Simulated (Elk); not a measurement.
Band table of a virtual crystal with nuclear charges 31.00, 27.80

```
cell (Å)
  2.8860 0.0000 0.0000
  0.0000 2.8860 0.0000
  0.0000 0.0000 2.8860
atom  nuclear charge  fractional position
  1  31.00  0.0000 0.0000 0.0000
  2  27.80  0.5000 0.5000 0.5000
```

The cell is entry 1523760 of the Crystallography Open Database, unrelaxed.

Level of theory: DFT with LDA, scalar-relativistic, in Elk 11.2.3 (with local patches); a Γ-centred 11×11×11 k mesh, Fermi–Dirac smearing of 0.054 eV, R·Kmax = 7.5, lmax = 8, sphere radii Ga 2.24, Z=27.80 2.24 bohr, spin-polarised from start moments Ni2 up. all-electron APW+lo with Dirac cores.

This run: nuclear charge of Ni moved to 27.8.

Fractional nuclear charges stand for the mean of neighbouring elements (virtual-crystal approximation).

The start moments died away, and the runs ended non-magnetic. Elk's basis wasn't converged run by run.

Path points, in fractions of the reciprocal vectors: Γ (0.000, 0.000, 0.000), X (0.000, 0.500, 0.000), M (0.500, 0.500, 0.000), R (0.500, 0.500, 0.500). The distance column jumps between branches of the path. Levels in eV from the Fermi level; bands 4 to 20, counted from the lowest band of the run. The gap is zero.

```
# k(1/Å) point b4 b5 b6 b7 b8 b9 b10 b11 b12 b13 b14 b15 b16 b17 b18 b19 b20
0.000 Γ -15.25 -15.25 -14.91 -14.91 -14.91 -12.13 -2.74 -2.74 -1.19 -1.19 -1.19 4.99 4.99 4.99 10.81 10.81 11.67
0.218 - -15.24 -15.22 -14.92 -14.92 -14.91 -11.95 -2.77 -2.72 -1.29 -1.29 -1.19 3.62 5.31 5.31 10.87 11.32 13.03
0.435 - -15.23 -15.16 -14.95 -14.95 -14.90 -11.38 -3.02 -2.68 -1.54 -1.54 -1.18 1.47 6.18 6.18 11.03 11.63 16.53
0.653 - -15.22 -15.09 -14.98 -14.98 -14.90 -10.45 -3.96 -2.62 -1.81 -1.81 -1.18 0.09 7.48 7.48 11.30 12.09 16.12
0.871 - -15.20 -15.03 -15.00 -15.00 -14.90 -9.19 -5.60 -2.57 -2.01 -2.01 -1.19 -0.34 9.06 9.06 11.62 12.80 13.72
1.089 X -15.20 -15.02 -15.02 -15.01 -14.89 -8.04 -6.96 -2.55 -2.08 -2.08 -1.19 -0.40 10.27 10.27 11.78 12.23 12.23
1.306 - -15.18 -15.04 -15.01 -14.99 -14.90 -7.92 -6.75 -2.49 -2.12 -2.03 -1.23 -0.40 8.07 10.12 10.35 12.48 12.59
1.524 - -15.15 -15.10 -15.02 -14.94 -14.93 -7.58 -6.15 -2.36 -2.25 -1.92 -1.34 -0.42 5.50 7.32 10.57 13.13 13.21
1.742 - -15.17 -15.12 -15.02 -14.98 -14.85 -7.03 -5.21 -2.52 -2.24 -1.78 -1.47 -0.47 3.43 4.91 10.91 13.88 14.37
1.959 - -15.22 -15.11 -15.02 -15.01 -14.79 -6.40 -4.07 -2.92 -2.30 -1.66 -1.58 -0.61 2.11 3.17 11.25 14.79 15.36
2.177 M -15.24 -15.10 -15.02 -15.02 -14.76 -6.06 -3.19 -3.19 -2.69 -1.61 -1.61 -0.71 1.66 2.53 11.40 15.35 15.35
2.434 - -15.21 -15.11 -15.02 -15.01 -14.80 -6.66 -3.83 -3.13 -2.21 -1.65 -1.58 -0.53 1.92 3.66 11.10 14.43 15.67
2.690 - -15.14 -15.13 -14.99 -14.98 -14.89 -8.23 -3.72 -3.00 -2.09 -1.70 -1.51 0.07 2.10 6.70 9.88 13.12 16.00
2.947 - -15.16 -15.05 -15.02 -14.96 -14.95 -9.84 -3.14 -2.88 -2.07 -1.67 -1.40 1.11 2.42 8.17 10.54 12.22 17.43
3.203 - -15.20 -15.14 -14.97 -14.94 -14.93 -11.10 -2.80 -2.77 -1.76 -1.52 -1.29 2.54 3.11 6.57 11.41 15.03 15.20
3.460 - -15.23 -15.22 -14.93 -14.92 -14.92 -11.87 -2.76 -2.73 -1.34 -1.30 -1.22 4.11 4.23 5.42 11.07 12.13 12.94
3.717 Γ -15.25 -15.25 -14.91 -14.91 -14.91 -12.13 -2.74 -2.74 -1.19 -1.19 -1.19 4.99 4.99 4.99 10.81 10.81 11.67
3.986 - -15.22 -15.22 -14.92 -14.92 -14.92 -11.85 -2.74 -2.74 -1.36 -1.26 -1.26 4.47 4.47 4.58 11.85 11.85 12.86
4.255 - -15.16 -15.16 -14.95 -14.95 -14.95 -11.00 -2.74 -2.74 -1.74 -1.50 -1.50 3.54 3.54 3.92 14.32 14.32 15.52
4.525 - -15.07 -15.07 -15.02 -15.00 -15.00 -9.64 -2.79 -2.79 -2.00 -1.75 -1.75 2.83 2.83 3.39 13.10 13.17 13.17
4.794 - -15.09 -15.06 -15.06 -14.95 -14.95 -7.92 -3.13 -3.13 -1.82 -1.67 -1.67 2.49 2.49 2.89 9.90 10.17 10.17
5.063 - -15.14 -15.12 -15.12 -14.85 -14.85 -6.13 -3.63 -3.63 -1.28 -1.28 -0.90 2.16 2.51 2.51 7.61 7.63 7.63
5.333 - -15.17 -15.16 -15.16 -14.78 -14.78 -4.73 -4.01 -4.01 -0.86 -0.86 0.59 1.60 2.94 2.94 5.59 5.59 6.15
5.602 R -15.17 -15.17 -15.17 -14.75 -14.75 -4.15 -4.15 -4.15 -0.67 -0.67 0.40 3.65 3.65 3.65 4.32 4.32 4.32
5.859 - -15.17 -15.16 -15.15 -14.79 -14.76 -4.63 -4.09 -4.00 -0.91 -0.78 0.69 1.67 2.27 4.10 4.43 5.65 6.56
6.115 - -15.16 -15.13 -15.10 -14.88 -14.80 -5.62 -4.12 -3.59 -1.39 -1.24 0.06 0.19 2.80 4.82 5.28 6.40 9.71
6.372 - -15.14 -15.10 -15.03 -15.00 -14.86 -6.62 -4.81 -3.05 -1.87 -1.60 -0.89 -0.24 4.45 5.56 6.89 7.29 13.31
6.628 - -15.10 -15.09 -15.06 -14.96 -14.93 -7.40 -5.87 -2.54 -2.24 -1.56 -1.44 -0.37 6.47 6.77 8.67 8.80 16.37
6.885 - -15.17 -15.04 -15.03 -14.98 -14.91 -7.88 -6.67 -2.47 -2.20 -1.95 -1.25 -0.40 8.52 8.70 10.60 10.87 14.11
7.142 X -15.20 -15.02 -15.02 -15.01 -14.89 -8.04 -6.96 -2.55 -2.08 -2.08 -1.19 -0.40 10.27 10.27 11.78 12.23 12.23
8.681 R -15.17 -15.17 -15.17 -14.75 -14.75 -4.15 -4.15 -4.15 -0.67 -0.67 0.40 3.65 3.65 3.65 4.32 4.32 4.32
8.953 - -15.18 -15.15 -15.15 -14.81 -14.75 -4.58 -4.07 -4.07 -1.03 -0.68 0.81 1.85 1.85 3.24 4.93 6.52 6.52
9.225 - -15.20 -15.10 -15.10 -14.93 -14.75 -5.33 -3.82 -3.82 -1.80 -0.69 0.16 0.16 1.34 2.80 6.83 9.42 9.42
9.497 - -15.23 -15.05 -15.05 -15.05 -14.75 -5.88 -3.44 -3.44 -2.44 -1.07 -1.07 -0.70 1.59 2.59 9.57 12.69 12.69
9.770 M -15.24 -15.10 -15.02 -15.02 -14.76 -6.06 -3.19 -3.19 -2.69 -1.61 -1.61 -0.71 1.66 2.53 11.40 15.35 15.35
```

The Elk run behind this (2 atoms in its input) took 3.8 min (wall time) on one thread of Arm Neoverse N1. Launch command: `OMP_NUM_THREADS=1 elk`. The host was shared, so the time is rough.
